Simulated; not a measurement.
## ThS₂: Electrostatic potentials at the S nuclei

Cell: an entry of the Crystallography Open Database (COD; perhaps a calculated or model structure), its atoms then relaxed with PBE in this cell.

Space group Pnma (No. 62); a = 7.2670, b = 4.2730, c = 8.6150 Å.

| site | Wyckoff | site symmetry | x | y | z |
| --- | --- | --- | --- | --- | --- |
| Th | 4c | .m. | 0.2497 | 0.2500 | 0.1188 |
| S5 | 4c | .m. | 0.8606 | 0.2500 | 0.0698 |
| S9 | 4c | .m. | 0.9710 | 0.2500 | 0.6656 |

One atom of each set is listed.

The numbers come from a DFT calculation (PBE, plane waves and PAW, scalar-relativistic, 420 eV cutoff, Γ-centred 4×7×4 k-points, Fermi–Dirac smearing 0.02 eV).

The potential at a nucleus is that of all electrons and the other nuclei. A higher potential binds the core electrons more strongly, so differences between sites of one element are the initial-state part of core-level shifts.

Task: Rank the S sites by the potential at the nucleus, lowest first, and give each against the lowest.
A. S5: 4 Th at 2.80–2.86 Å
B. S9: 5 Th at 2.93–3.25 Å

Result: A (0.00 V), B (0.22 V).

Cost: the run behind this (12 atoms in its input) took 1.8 min (wall time) on one thread of Intel Xeon Platinum 8259CL (Skylake/Cascade Lake). Launch command: `dft run input.yaml --threads 1 --pin off --max-ram 3072MiB --backend cpu --events-out ev --progress --plain --runs-dir out`. The host was shared with other jobs. The program was a development build.
